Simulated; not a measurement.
Crystal: InRh.

```
In Rh
1.0
     3.19600    0.00000    0.00000
     0.00000    3.19600    0.00000
     0.00000    0.00000    3.19600
In Rh
1 1
Direct
  0.50000 0.50000 0.50000
  0.00000 0.00000 0.00000
```

Below is the output of the program for this cell. Logs are shortened: lines on timing, memory, paths and dates and some standing lists are left out, and cuts for length are marked.

```text
Warning: RAYON_NUM_THREADS=2 ignored (pool sized by the plan → 2); use --threads N
Engine: dft, aarch64-unknown-linux-gnu
Pseudopotentials: kind: paw
Pseudopotential: In, paw, valence charge 13, recommended cutoff 420 eV (normal), In.paw
Pseudopotential: Rh, paw, valence charge 17, recommended cutoff 420 eV (normal), Rh.paw
Functional definition: PBE
  parameter kappa = 0.804
  parameter beta = 0.06672455060314922
  exchange = pbe_x(kappa = kappa, mu = beta*pi^2/3)
  correlation = pbe_c(beta = beta)
Crystal: 2 atoms, lattice volume = 32.645 Å³
Basis set: ecut = 420 eV, 619 PW (Γ), exchange–correlation on 48×48×48 points (8 copies of the dense FFT grid, shifted against one another)
Bands: 19, of which v1, the nominal top of the filled ones, is band 15 counted from 1 (14 counted from 0)
Symmetry: 48 space group operations
Space group: Pm-3m (ITA 221), of the structure as read, at distance tolerance 3.2e-5 Å
k-points: 35 of 512
Non-local potential: In, projectors of the file, l = 0: 2, l = 1: 2, l = 2: 2, l = 3: 2
Non-local potential: Rh, projectors of the file, l = 0: 3, l = 1: 2, l = 2: 2, l = 3: 1
PAW form: soft (Blöchl's): semilocal exchange-correlation on the pseudo side does not see the compensation charge
PAW one-centre angular grid: In, 590 points (default); XC on 64 Gauss nodes
PAW one-centre angular grid: Rh, 590 points (default); XC on 64 Gauss nodes
Initial density: superposition of atomic densities (neutral atoms: chi_scale 0, normalization atom), corrected by the library's trained network
Initial wavefunctions: pseudopotential atomic-orbital guess
Functional: x = pbe(κ = 0.804, μ = 0.2195149727645171), c = pbe(β = 0.06672455060314922)
SCF iter   1: F=—  HF=-12001.512433 eV  |F-HF|=—  |Δ(HF+E_count)|=         —  Δρ=1.44e-3  dr2=4.24e-4  ethr=1.77e-3  ⟨swp⟩=5.8  Hψ=2924  notcnv=0
preconditioner: auto → none  [metal: Δε(μ)=0.048 eV  Ē_g=13.746 eV  σ=0.050 eV  W_gap=0.24  n_scr=6 (ndim 8)  ℏωp=30.5 eV  f_vac=0.000  D(μ)=1.39/eV (n_scr^D=6)  sad-step TF]
SCF iter   2: F=—  HF=-12001.513092 eV  |F-HF|=—  |Δ(HF+E_count)|=   6.59e-4  Δρ=8.42e-4  dr2=1.83e-4  ethr=1.41e-6  ⟨swp⟩=3.0  Hψ=1619  notcnv=0
SCF iter   3: F=—  HF=-12001.513162 eV  |F-HF|=—  |Δ(HF+E_count)|=   6.98e-5  Δρ=1.82e-4  dr2=8.22e-6  ethr=6.09e-7  ⟨swp⟩=2.1  Hψ=1024  notcnv=0
[... 75 lines left out ...]
SCF converged after 6 iterations
Free energy (F): -12001.177357 eV
Harris-Foulkes:  -12001.177357 eV  (|F-HF|=0.00e0)
Internal energy: -12001.167815 eV  (E = F + TS)
E sigma→0 (E₀):  -12001.172586 eV
Entropy (-TS):   -0.009542 eV (-4.771 meV/atom)
Fermi energy:    20.735799 eV
--- Per-component energies (eV) ---
  E_band       = -8.556917
  E_kinetic    = 829.189199
  E_local      = -2430.797348  (includes V_loc(G=0)·N_el)
  E_nonlocal   = 725.872781
  E_hartree    = 915.339113
  E_xc         = -441.013634
  E_vxc        = -383.217062  (∫ρ·V_xc dr)
  E_paw        = -7745.631730  (= ΣΔE_a)
  E_vpaw       = -580.283572  (= ΣTr[D̂ρ^β])
  E_aug_tail   = 0.000900  (compensation charges beyond the density's cutoff)
  E_ewald      = -3854.127095
  E_smearing   = -0.009542  (= −TS)
  E_closure    = 0.000000  (closes the sum)
  Σ components = -12001.177357   (vs F -12001.177357, Δ=0.00e0)
--- Forces (eV/Å), atoms counted from 1 ---
  atom   1  In    -0.00000000     0.00000000     0.00000000
  atom   2  Rh     0.00000000     0.00000000     0.00000000
  max |Σ_I F_I| component: 1.90e-29 eV/Å
--- Stress (GPa, compression-positive) ---
       30.036314       0.000000      -0.000000
        0.000000      30.036314       0.000000
       -0.000000       0.000000      30.036314
  P = ⅓ Tr σ = 30.0363 GPa (300.363 kbar)
--- Band table (eV; the first three rows and the last of 35) ---
  k-point 0: bands = ["-57.7099", "-25.6434", "-25.6434", "-25.6434", "5.2865", "5.2865", "5.9613", "5.9613", "5.9613", "9.3519", "16.7875", "16.7875", "19.2976", "19.2976", "19.2976", "25.5248", "25.5248", "25.5248", "33.2639"]
  k-point 1: bands = ["-57.7089", "-25.6587", "-25.6424", "-25.6424", "5.3043", "5.3695", "5.9392", "5.9392", "5.9705", "9.6454", "16.7726", "16.8268", "18.9696", "18.9696", "19.2717", "24.1435", "26.2112", "26.2112", "32.8803"]
  k-point 2: bands = ["-57.7066", "-25.6954", "-25.6400", "-25.6400", "5.3475", "5.5689", "5.8864", "5.8864", "5.9928", "10.5155", "16.6654", "16.7359", "18.3304", "18.3304", "19.2091", "22.0068", "27.9238", "27.9238", "32.0803"]
  k-point 34: bands = ["-57.6912", "-25.7260", "-25.7260", "-25.7260", "5.5535", "5.5535", "5.5535", "6.3143", "6.3143", "15.1902", "15.1902", "15.1902", "20.1788", "20.1788", "21.4639", "25.2529", "25.2529", "25.2529", "26.9427"]
--- Relaxed structure (5 steps of the walk, 5 accepted, 1 SCFs on fresh bases) ---
  F+E_penalty+E_count = -12001.17735685 eV   max|allowed force component| = 9.433e-30 eV/Å   (the final SCF, on the basis selected at the relaxed cell)
  cell:  # Å, volume = 29.4948 Å³
    - [3.0896905389482794, -4.754639550205988e-34, -1.342132429994855e-33]
    - [-6.038592846464145e-34, 3.0896905389482794, 0.0]
    - [-1.0853417707432236e-33, 0.0, 3.089690538948279]
  atoms:
    - { symbol: In, position: [0.5, 0.5, 0.49999999999999994] }
    - { symbol: Rh, position: [8.028329542204343e-49, -3.2013463171340657e-35, -3.013031827889918e-35] }
```

Q: What input gives this log?

A: Relaxation of cell and atoms with PBE, no spin polarisation. The files as run (others can give the same):

input.yaml
```yaml
crystal:
  lattice:
    - [3.196, 0.0, 0.0]
    - [0.0, 3.196, 0.0]
    - [0.0, 0.0, 3.196]
  atoms:
    - { symbol: In, position: [0.5, 0.5, 0.5] }
    - { symbol: Rh, position: [0.0, 0.0, 0.0] }
hamiltonian:
  xc: pbe
  pseudopotentials: { kind: paw }
kpoints:
  mp_grid: { grid: [8, 8, 8] }
scf:
  occupations: { method: fermi_dirac, width: 0.05 }
output:
  forces: true
  stress: true
  eigenvalues: true
relax:
  f_tol: 0.01
  max_steps: 40
  cell: { stress_tol: 0.05, p_target: 30.0 }
```

Potentials or basis: built-in PAW.
Launch:
```sh
$ dft run input.yaml --threads 2 --pin off --max-ram 5632MiB --backend cpu --events-out ev --progress --plain --runs-dir out
```

Caveat: the plane-wave basis is chosen anew once the cell has moved, so the energies of steps on either side of that aren't comparable.

A run of the PBE cell relaxation behind this (2 atoms in its input) took 4 s (wall time) on 2 threads of Arm Neoverse V2, with a peak memory of 0.31 GiB. The host was shared with other jobs. The program was a development build.
